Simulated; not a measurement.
# YRh: two-dimensional strain map

Computed with an electronic-structure code, DFT PBEsol, scalar-relativistic, plane waves, PAW. Cutoff 420 eV, Γ-centred 14×14×14 k-points, Gaussian smearing of 0.15 eV. No spin polarisation. Energies are free energies at this smearing, counted from the undisturbed cell; pressure is positive in compression.

Zero of the scan (as given, not relaxed at this level; it stands at -2.4 GPa, and it needn't be the usual structure):

```
CELL_PARAMETERS angstrom
3.40700 0.00000 0.00000
0.00000 3.40700 0.00000
0.00000 0.00000 3.40700
ATOMIC_POSITIONS crystal
Y 0.50000 0.50000 0.50000
Rh 0.00000 0.00000 0.00000
```

The cell is strained by p along both x and y and by q along z, fractional coordinates fixed. Points are written (p, q).

Energy above the undisturbed cell in meV/atom (a dash: not computed):

```csv
p \ q,-0.030,-0.015,0.000,0.015,0.030
-0.030,35.1,20.0,9.6,4.1,3.7
-0.015,8.9,1.2,-2.4,-2.0,2.7
0.000,-0.9,-2.6,0.0,6.2,15.9
0.015,4.4,7.6,15.3,26.9,41.5
0.030,23.8,30.9,42.7,58.6,77.7
```

Pressure in GPa:

| p \ q | -0.030 | -0.015 | 0.000 | 0.015 | 0.030 |
| --- | --- | --- | --- | --- | --- |
| -0.030 | 9.9 | 7.5 | 5.2 | 3.1 | 1.2 |
| -0.015 | 5.2 | 3.1 | 1.1 | -0.7 | -2.4 |
| 0.000 | 1.1 | -0.7 | -2.4 | -4.0 | -5.5 |
| 0.015 | -2.4 | -4.0 | -5.5 | -6.9 | -8.2 |
| 0.030 | -5.5 | -6.9 | -8.2 | -9.4 | -10.5 |

Run times: 22 of the runs behind this (PBEsol single point; inputs of 2 atoms) took 2.8 to 9.4 s of wall time each (median 6.4 s), on one thread of Arm Neoverse V1 or Arm Neoverse V2. Launch command: `dft run input.yaml --threads 1 --pin off --max-ram 2560MiB --backend cpu --events-out ev --progress --plain --runs-dir out`. The hosts were shared with other jobs. The program was a development build.
